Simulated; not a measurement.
CaCl2:

```
Ca Cl
1.0
     6.40524    0.00000    0.00000
     0.00000    6.40524    0.00000
     0.00000    0.00000    4.18433
Ca Cl
2 4
Direct
  0.00000 0.00000 0.00000
  0.50000 0.50000 0.50000
  0.19680 0.80320 0.50000
  0.30320 0.30320 0.00000
  0.80320 0.19680 0.50000
  0.69680 0.69680 0.00000
```

The cell comes from a database or a generator and needn't be the stable form of this composition.

Base run:

- Program: an electronic-structure code
- Functional: PBEsol
- Potentials or basis: built-in PAW
- Cutoff: 420 eV (not typed: the program's choice for these potentials)
- k mesh: 4 × 4 × 7
- Occupations: fermi-dirac, width 0.05 eV
- Spin: no spin polarisation

Its results: band gap on the k mesh 5.23 eV, direct; pressure -1.1 GPa; largest force 0.054 eV/Å.

**Question.** The run is repeated on the same cell with these changes: functional from PBEsol to PBE. What comes out?

**Answer.** Band gap on the k mesh 5.34 eV, direct; pressure 0.6 GPa; largest force 0.010 eV/Å.

PBE binds less tightly than PBEsol, so the same cell stands under more pressure.

Caveats: the PAW data sets come from PBE, with cores solved anew for the run's functional, which leaves a small shift of forces and pressure (some runs).

Wall-clock times with 6 atoms in the input: PBE band structure, 45 s; PBEsol band structure, 47 s. They ran on 2 threads of Intel Xeon at 2.5 GHz (Skylake/Cascade Lake). Each time covers all that its run computed. The hosts were shared with other jobs. The program was a development build.
